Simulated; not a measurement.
NaCuTe: computed properties

Method: DFT r2SCAN, scalar-relativistic, plane waves, PAW.

Plane waves to 500 eV, a k mesh through Γ of 6×6×4 on the computed 6-atom cell and Gaussian smearing (0.02 eV); no spin polarisation.

The structure is relaxed at this level of theory with its symmetry kept. Whether it is the stable form of this composition wasn't checked.

```
Na Cu Te
1.0
     4.36072    0.00000    0.00000
     0.00000    4.36072    0.00000
     0.00000    0.00000    7.11006
Na Cu Te
2 2 2
Direct
  0.50000 0.00000 0.17377
  0.00000 0.50000 0.82623
  0.00000 0.00000 0.50000
  0.50000 0.50000 0.50000
  0.50000 0.00000 0.72199
  0.00000 0.50000 0.27801
```

(1) Formation energy from the elements' standard states (uncorrected)?

(2) Generalised Kohn–Sham band gap?

(3) Löwdin character of the top 1 eV of the valence band?

(4) Löwdin character of the lowest 1 eV of the conduction band?

(5) Electron masses at the edge by Cartesian direction of the standard setting (m_e; degenerate bands sorted by energy; no spin-orbit coupling)?

(6) Hole masses at the edge by Cartesian direction of the standard setting (m_e; degenerate bands sorted by energy; no spin-orbit coupling)?

(7) Bulk modulus?

(8) Its pressure derivative?

(9) Bader charges (e)?

Spin-orbit coupling is left out, which matters for the bands of heavy elements.

Answers

(1) -0.583 eV/atom.

(2) 1.23 eV, direct at Γ.

(3) Te 5p 53 %, Cu 3d 42 %.

(4) Cu 4s 39 %, Na 3s 25 %, Te 5p 9 %, Te 5s 8 %, unprojected 18 %.

(5) x: 0.14; y: 0.14; z: 0.14.

(6) x: 4.5, 0.13; y: 4.5, 0.13; z: 1.2, 1.2.

(7) 37 GPa.

(8) 5.5.

(9) Na (2 in the cell) 0.84, Cu (2 in the cell) 0.18, Te (2 in the cell) -1.02.

Cost: 8 runs of about 13 core-minutes in all, on Arm Neoverse V2 (shared hosts).